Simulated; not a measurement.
## Si (P6/mmm), random displacements

Method: DFT LDA, scalar-relativistic, plane waves, PAW. Settings: plane waves to 420 eV, k-mesh 12×12×12 (Γ-centred), Gaussian smearing 0.15 eV. No spin polarisation. Energies are free energies at this smearing, counted from the undisturbed cell; pressure is positive in compression.

The undisturbed cell (relaxed at this level; this form isn't the usual structure):

```yaml
crystal:
  lattice:
    - [0.00000, 0.00000, -4.94152]
    - [5.21698, 0.00000, 0.00000]
    - [-2.60849, -4.51804, 0.00000]
  atoms:
    - { symbol: Si, position: [0.50000, 0.00000, 0.50000] }
    - { symbol: Si, position: [0.00000, 0.00000, 0.50000] }
    - { symbol: Si, position: [0.50000, 0.50000, 0.50000] }
    - { symbol: Si, position: [0.00000, 0.50000, 0.50000] }
    - { symbol: Si, position: [0.50000, 0.00000, 0.00000] }
    - { symbol: Si, position: [0.00000, 0.00000, 0.00000] }
    - { symbol: Si, position: [0.50000, 0.50000, 0.00000] }
    - { symbol: Si, position: [0.00000, 0.50000, 0.00000] }
```

The atoms are displaced (Å, in the unstrained cell):

| atom | ux | uy | uz |
| --- | --- | --- | --- |
| Si1 | 0.271 | -0.294 | 0.224 |
| Si2 | 0.056 | -0.135 | 0.069 |
| Si3 | -0.038 | 0.112 | -0.182 |
| Si4 | -0.064 | -0.028 | 0.016 |
| Si5 | -0.119 | 0.060 | -0.002 |
| Si6 | 0.101 | 0.103 | -0.175 |
| Si7 | 0.103 | 0.241 | -0.099 |
| Si8 | -0.309 | -0.059 | 0.148 |

The cell is not strained.

**Question.** What are the energy change, the stress and the forces?

**Answer.** ΔE = 236.4 meV/atom; stress (xx, yy, zz, yz, xz, xy; compression positive) (12.63, 11.71, 6.82, 1.38, -0.05, -2.86) GPa.
```csv
atom,Fx (eV/Å),Fy,Fz
Si1,-2.93,3.18,-0.44
Si2,-0.32,1.87,0.55
Si3,1.19,0.96,1.47
Si4,0.35,-0.42,-1.31
Si5,0.04,-0.43,-0.92
Si6,-2.27,-0.43,1.02
Si7,1.52,-3.87,0.73
Si8,2.42,-0.86,-1.10
```

Cost: 1 run of about 0.91 core-minutes, on AMD EPYC 9R45 (Zen 5) (shared hosts).